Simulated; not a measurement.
Runs of the program on ZrO2. Symmetry: P2_1/c, No. 14, monoclinic system. Conventional cell: a = 5.149 Å, b = 5.202 Å, c = 5.323 Å, α = 90.00°, β = 99.16°, γ = 90.00°. Zr (site symmetry 1) has 7 O at 2.05 to 2.27 Å as nearest neighbours. O (site symmetry 1) is surrounded by 3 Zr at 2.05 to 2.16 Å. Around O (site symmetry 1) lie 4 Zr at 2.15 to 2.27 Å.

```csv
task,level,potentials or basis,spin,k mesh,cutoff (eV),points for each segment of the path,gap on the mesh (eV),pressure (GPa),largest force (eV/Å)
band structure,PBE,PseudoDojo standard (PBE files),off,5 × 5 × 5,1143,10,3.69,4.5,0.14
single point,PBE,built-in PAW,off,7 × 7 × 7,420,-,3.68,4.9,0.14
band structure,r2SCAN,built-in PAW,off,5 × 5 × 5,500,10,4.18,1.4,0.12
band structure,PBE,built-in PAW,off,5 × 5 × 5,420,10,3.69,4.9,0.14
band structure,PBEsol,built-in PAW,"SOC, no magnetisation",5 × 5 × 5,420,10,(a),(c),(b)
```

Alike in all rows: cell as given; smearing fermi-dirac 0.05 eV.

Estimate the missing entries.

(a) 3.62; (b) 0.15; (c) -1.8.

Caveats: the PAW data sets come from PBE, with cores solved anew for the run's functional, which leaves a small shift of forces and pressure (some runs); odd divisions of the mesh miss points on the zone boundary, where band edges often lie, so the gap on the mesh can be too wide (some runs).

A k mesh can miss the band edges, and rows without SOC leave out spin-orbit coupling on Zr.

Wall-clock times with 12 atoms in the input: PBE single point, 9.4 s; r2SCAN band structure, 25 s; PBE band structure (2 runs), 19 to 53 s each; PBEsol band structure with spin-orbit coupling, 2.5 min. They ran on 4 threads of Arm Neoverse V2. Each time covers all that its run computed. The hosts were shared, and the program was a development build.
